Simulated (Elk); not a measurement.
A series in volume per atom on BAs

Results calculated with Elk 11.2.3 patched, not measured. All-electron APW+lo DFT of a crystal at fixed atoms; charges and moments inside the muffin-tin spheres and between them, moments signed along the start.

Cell of the first row (space group F-43m, No. 216):
```
cell vectors (Å)
   0.0000     2.3397     2.3397
   2.3397     0.0000     2.3397
   2.3397     2.3397     0.0000
atoms (fractions of the cell vectors)
B   0.00000  0.00000  0.00000
As  0.75000  0.75000  0.75000
```

Settings of every row: method all-electron APW+lo; functional PBE; relativity scalar; k mesh 12x12x12; filling fermi-dirac; smearing width 0.0544 eV; radius times cutoff 8; density cutoff 16 1/bohr; wave l max 10; potential l max 7; inner l max 3; radial mesh scale 2; empty states per atom 8; radial step 4; loop limit 120; point nuclei yes; added local orbitals none.

Atom:
```
element  start moment (sign of the seed field)  sphere radius (Å)
      B                                      0             0.8096
     As                                      0             1.0795
```

```
row  volume per atom (Å³)  interstitial charge (electrons)
  1                12.809                           3.9700
  2                12.945                                ?
  3                13.081                           4.0092
  4                13.354                           4.0463
  5                 13.49                           4.0641
  6                13.626                           4.0815
  7                13.762                           4.0985
  8                13.899                           4.1150
  9                14.171                           4.1468
 10                14.444                           4.1771
```

Question: what interstitial charge should row 2 give?

Worked fit of interstitial charge. Take t = volume per atom − 14, in Å³. The shown rows have t = -1.191, -0.919, -0.646, -0.51, -0.374, -0.238, -0.101, 0.171, 0.444. Least squares give interstitial charge = 4.12715 + 0.117547 × t − 0.011981 × t² electrons; a straight line predicts inner rows, each left out in turn, worse (root mean square 0.0024 against 0.00014 electrons). The rows lie off it by -0.0002, 0.0002, 0.0001, 0.0000, 0.0000, 0.0000, -0.0002, -0.0001, 0.0001. The withheld row has t = -1.055, so the fit gives 4.12715 + 0.117547 × (-1.055) − 0.011981 × (-1.055)² = 3.9898 electrons.

The calculation gave 3.9898 electrons. The fit meets it to the printed digit.

Timing: 10 timed runs behind this (inputs of 2 atoms) took 67 s to 2.2 min of wall time each (median 1.9 min), on one thread of Arm Neoverse V1 or Intel Xeon 6975P-C (Granite Rapids), where recorded. Launch command of the longest: `OMP_NUM_THREADS=1 elk`. Some hosts were shared, so the times are rough.
